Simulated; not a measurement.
The system is TiAu.

```
Au Ti
1.0
     3.25400    0.00000    0.00000
     0.00000    3.25400    0.00000
     0.00000    0.00000    3.25400
Au Ti
1 1
Direct
  0.00000 0.00000 0.00000
  0.50000 0.50000 0.50000
```

Measurements of this composition are mostly on another form, of space group No. 51.

| Property | Result |
| --- | --- |
| Program | unnamed code |
| Task | relaxation of cell and atoms |
| Functional | PBEsol |
| Potentials or basis | built-in PAW |
| Cutoff | 420 eV (not typed: the program's choice for these potentials) |
| k mesh | 8 × 8 × 8 |
| Occupations | fermi-dirac, width 0.05 eV |
| Spin | no spin polarisation |

At the start: volume 17.23 Å³/atom.

Task: How do energy, volume and symmetry change on relaxing?

Result: It ends after 4 steps and the volume is 16.65 Å³/atom (-3.3 %); space group Pm-3m (No. 221, to 0.05 Å).

Step by step:
```
step  energy change (eV)  largest force (eV/Å)  volume (Å³)
   1              0.0000                0.0000        34.46
   2             -0.0184                0.0000        33.42
   3             -0.0186                0.0000        33.31
   4             -0.0184                0.0000        33.31
```

Final structure:
```
Au Ti
1.0
     3.21754    0.00000    0.00000
     0.00000    3.21754    0.00000
     0.00000    0.00000    3.21754
Au Ti
1 1
Direct
  0.00000 0.00000 0.00000
  0.50000 0.50000 0.50000
```

Caveat: the plane-wave basis is chosen anew once the cell has moved, so the energies of steps on either side of that aren't comparable; the PAW data sets come from PBE, with cores solved anew for the run's functional, which leaves a small shift of forces and pressure.

Cost: the PBEsol cell relaxation behind this (2 atoms in its input) took 3.6 s on 2 threads of Intel Xeon Platinum 8488C (Sapphire Rapids), with a peak memory of 0.38 GiB. The command was `dft run input.yaml --threads 2 --pin off --max-ram 5632MiB --backend cpu --events-out ev --progress --plain --runs-dir out`. The host was shared, and the program was a development build.
